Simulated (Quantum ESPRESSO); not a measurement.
# TaS2 (P1) in Quantum ESPRESSO: reference runs

Aim: a first look at TaS2 with PBE, on the cell as given.

Everything below comes from runs of Quantum ESPRESSO 7.5. Logs are shortened: lines on timing, memory, paths and dates and some standing lists are left out, and cuts for length are marked.

## (1) Starting point

The typed cell holds 3 atoms: a = 6.615 Å, b = 6.615 Å, c = 6.615 Å, α = 29.22°, β = 29.22°, γ = 29.22°.

The cell comes from a database or a generator and needn't be the stable form of this composition.

## (2) Single point, PBE

File pw.in:

```
&CONTROL
  calculation = 'scf'
  prefix = 'pwscf'
  outdir = './tmp'
  pseudo_dir = './pseudo'
  tprnfor = .true.
  tstress = .true.
  disk_io = 'nowf'
/
&SYSTEM
  ibrav = 0
  nat = 3
  ntyp = 2
  ecutwfc = 55
  ecutrho = 440
  nbnd = 19
  occupations = 'smearing'
  smearing = 'fd'
  degauss = 0.00367493
/
&ELECTRONS
  conv_thr = 6d-10
  electron_maxstep = 120
  mixing_beta = 0.5
/
ATOMIC_SPECIES
Ta   180.9479 Ta_pbe_v1.uspp.F.UPF
S     32.0600 s_pbe_v1.4.uspp.F.UPF
CELL_PARAMETERS angstrom
   1.6688130200    0.9634896400    6.3284135800
  -1.6688130200    0.9634896400    6.3284135800
   0.0000000000   -1.9269792900    6.3284135800
ATOMIC_POSITIONS crystal
Ta     0.8386917800    0.8366420200    0.8207824100
S      0.4154745400    0.4164994200    0.4244292200
S      0.5788336900    0.5798585700    0.5877883700
K_POINTS automatic
9 9 9 0 0 0
```

Potentials or basis: SSSP 1.3 efficiency PBE.

Run with:

```bash
$ OMP_NUM_THREADS=1 pw.x -in pw.in > pw.out
```

pw.out:

```text
This program is part of the open-source Quantum ESPRESSO suite
     for quantum simulation of materials; please cite
[... 6 lines left out ...]
     --------------------
     sticks:   dense  smooth     PW     G-vecs:    dense   smooth      PW
     Sum        2669    1331    433                64159    22671    4233

     Using Slab Decomposition

     bravais-lattice index     =            0
     lattice parameter (alat)  =      12.5011  a.u.
     unit-cell volume          =     412.0002 (a.u.)^3
     number of atoms/cell      =            3
     number of atomic types    =            2
     number of electrons       =        25.00
     number of Kohn-Sham states=           19
     kinetic-energy cutoff     =      55.0000  Ry
     charge density cutoff     =     440.0000  Ry
     scf convergence threshold =      6.0E-10
     mixing beta               =       0.5000
     number of iterations used =            8  plain     mixing
     Exchange-correlation=  SLA  PW   PBX  PBC
                           (   1   4   3   4   0   0   0)

     celldm(1)=  12.501087  celldm(2)=   0.000000  celldm(3)=   0.000000
     celldm(4)=   0.000000  celldm(5)=   0.000000  celldm(6)=   0.000000

     crystal axes: (cart. coord. in units of alat)
               a(1) = (   0.252266   0.145646   0.956634 )
               a(2) = (  -0.252266   0.145646   0.956634 )
               a(3) = (   0.000000  -0.291292   0.956634 )

     reciprocal axes: (cart. coord. in units 2 pi/alat)
               b(1) = (  1.982035  1.144328  0.348444 )
               b(2) = ( -1.982035  1.144328  0.348444 )
               b(3) = (  0.000000 -2.288656  0.348444 )

     PseudoPot. # 1 for Ta read from file:
     Ta_pbe_v1.uspp.F.UPF
     Pseudo is Ultrasoft + core correction, Zval = 13.0
     Generated by new atomic code, or converted to UPF format
     Using radial grid of  921 points,  7 beta functions with:
                l(1) =   0
                l(2) =   0
                l(3) =   1
                l(4) =   1
                l(5) =   2
                l(6) =   2
                l(7) =   3
     Q(r) pseudized with  6 coefficients,  rinner =    1.300   1.300   1.300
                                                       1.300   1.300   1.300
                                                       1.300

     PseudoPot. # 2 for S  read from file:
     s_pbe_v1.4.uspp.F.UPF
     Pseudo is Ultrasoft + core correction, Zval =  6.0
     Generated by new atomic code, or converted to UPF format
     Using radial grid of  907 points,  6 beta functions with:
                l(1) =   0
                l(2) =   0
                l(3) =   1
                l(4) =   1
                l(5) =   2
                l(6) =   2
     Q(r) pseudized with  8 coefficients,  rinner =    1.300   1.300   1.300
                                                       1.300   1.300

     atomic species   valence    mass     pseudopotential
     Ta               13.00   180.94790     Ta( 1.00)
     S                 6.00    32.06000     S ( 1.00)

     No symmetry found

   Cartesian axes

     site n.     atom                  positions (alat units)
         1        Ta     tau(   1) = (   0.0005171   0.0049183   2.3878703  )
         2        S      tau(   2) = (  -0.0002585  -0.0024592   1.2019183  )
         3        S      tau(   3) = (  -0.0002585  -0.0024592   1.6707432  )

     number of k points=   365  Fermi-Dirac smearing, width (Ry)=  0.0037

     Number of k-points >= 100: set verbosity='high' to print them.

     Dense  grid:    64159 G-vectors     FFT dimensions: (  90,  90,  90)

     Smooth grid:    22671 G-vectors     FFT dimensions: (  60,  60,  60)

     Initial potential from superposition of free atoms

     starting charge      24.9988, renormalised to      25.0000

     negative rho (up, down):  9.461E-02 0.000E+00
     Starting wfcs are   21 randomized atomic wfcs

     Self-consistent Calculation

     iteration #  1     ecut=    55.00 Ry     beta= 0.50
     Davidson diagonalization with overlap
     ethr =  1.00E-02,  avg # of iterations =  4.7

     Threshold (ethr) on eigenvalues was too large:
     Diagonalizing with lowered threshold

     Davidson diagonalization with overlap
     ethr =  5.30E-04,  avg # of iterations =  1.8

     negative rho (up, down):  9.712E-02 0.000E+00

     total energy              =    -190.27529912 Ry
     estimated scf accuracy    <       0.13844280 Ry

     iteration #  2     ecut=    55.00 Ry     beta= 0.50
     Davidson diagonalization with overlap
     ethr =  5.54E-04,  avg # of iterations =  2.0

     negative rho (up, down):  9.814E-02 0.000E+00

     total energy              =    -190.28539568 Ry
     estimated scf accuracy    <       0.09051854 Ry

     iteration #  3     ecut=    55.00 Ry     beta= 0.50
     Davidson diagonalization with overlap
     ethr =  3.62E-04,  avg # of iterations =  2.5

     negative rho (up, down):  9.918E-02 0.000E+00

     total energy              =    -190.30680020 Ry
     estimated scf accuracy    <       0.02542858 Ry

     iteration #  4     ecut=    55.00 Ry     beta= 0.50
     Davidson diagonalization with overlap
     ethr =  1.02E-04,  avg # of iterations =  2.2

     negative rho (up, down):  1.003E-01 0.000E+00

     total energy              =    -190.30995202 Ry
     estimated scf accuracy    <       0.00084059 Ry

     iteration #  5     ecut=    55.00 Ry     beta= 0.50
     Davidson diagonalization with overlap
     c_bands:  1 eigenvalues not converged
     c_bands:  1 eigenvalues not converged
     c_bands:  1 eigenvalues not converged
     ethr =  3.36E-06,  avg # of iterations =  7.7

     negative rho (up, down):  1.004E-01 0.000E+00

     total energy              =    -190.31007816 Ry
     estimated scf accuracy    <       0.00026090 Ry

     iteration #  6     ecut=    55.00 Ry     beta= 0.50
     Davidson diagonalization with overlap
     ethr =  1.04E-06,  avg # of iterations =  1.8

     negative rho (up, down):  1.004E-01 0.000E+00

     total energy              =    -190.31010593 Ry
     estimated scf accuracy    <       0.00002514 Ry

     iteration #  7     ecut=    55.00 Ry     beta= 0.50
     Davidson diagonalization with overlap
     ethr =  1.01E-07,  avg # of iterations =  2.0

     negative rho (up, down):  1.004E-01 0.000E+00

     total energy              =    -190.31011284 Ry
     estimated scf accuracy    <       0.00000137 Ry

     iteration #  8     ecut=    55.00 Ry     beta= 0.50
     Davidson diagonalization with overlap
     ethr =  5.48E-09,  avg # of iterations =  4.0

     negative rho (up, down):  1.004E-01 0.000E+00

     total energy              =    -190.31011357 Ry
     estimated scf accuracy    <       0.00000007 Ry

     iteration #  9     ecut=    55.00 Ry     beta= 0.50
     Davidson diagonalization with overlap
     ethr =  2.85E-10,  avg # of iterations =  2.4

     negative rho (up, down):  1.004E-01 0.000E+00

     total energy              =    -190.31011359 Ry
     estimated scf accuracy    <          2.9E-09 Ry

     iteration # 10     ecut=    55.00 Ry     beta= 0.50
     Davidson diagonalization with overlap
     ethr =  1.15E-11,  avg # of iterations =  4.0

     negative rho (up, down):  1.004E-01 0.000E+00

     End of self-consistent calculation

     Number of k-points >= 100: set verbosity='high' to print the bands.

     the Fermi energy is     8.8713 ev

!    total energy              =    -190.31011359 Ry
     estimated scf accuracy    <          4.1E-10 Ry
     smearing contrib. (-TS)   =      -0.00136149 Ry
     internal energy E=F+TS    =    -190.30875210 Ry

     The total energy is F=E-TS. E is the sum of the following terms:
     one-electron contribution =     -72.78750325 Ry
     hartree contribution      =      45.21416819 Ry
     xc contribution           =     -59.17705597 Ry
     ewald contribution        =    -103.55836107 Ry

     convergence has been achieved in  10 iterations

     negative rho (up, down):  1.004E-01 0.000E+00

     Forces acting on atoms (cartesian axes, Ry/au):

     atom    1 type  1   force =    -0.00269638   -0.02718843    0.02896970
     atom    2 type  2   force =     0.00143712    0.01432026   -0.02274333
     atom    3 type  2   force =     0.00125926    0.01286817   -0.00622636

     Total force =     0.050160     Total SCF correction =     0.000063

     Computing stress (Cartesian axis) and pressure

     negative rho (up, down):  1.004E-01 0.000E+00
          total   stress  (Ry/bohr**3)                   (kbar)     P=       15.80
   0.00012005   0.00000360  -0.00000075           17.66        0.53       -0.11
   0.00000360   0.00001903  -0.00000571            0.53        2.80       -0.84
  -0.00000075  -0.00000571   0.00018308           -0.11       -0.84       26.93

=------------------------------------------------------------------------------=
   JOB DONE.
=------------------------------------------------------------------------------=
```

Run time: 12 min. Hardware: 1 thread of Intel Xeon Platinum 8488C (Sapphire Rapids), shared host; peak memory 0.77 GiB.

Results:

| Property | Result |
| --- | --- |
| Free energy | -2589.3010 eV |
| Pressure | 1.6 GPa |
| Largest force | 1.024 eV/Å |
| Band gap on the k mesh | none (metal or under the smearing width) |

Forces in eV/Å, atoms in the order of the input:
```
Ta  -0.069 -0.699  0.745
S    0.037  0.368 -0.585
S    0.032  0.331 -0.160
```

Caveat: forces of over 1 eV/Å show positions far from the minimum, so gaps and moduli don't describe the material at rest.
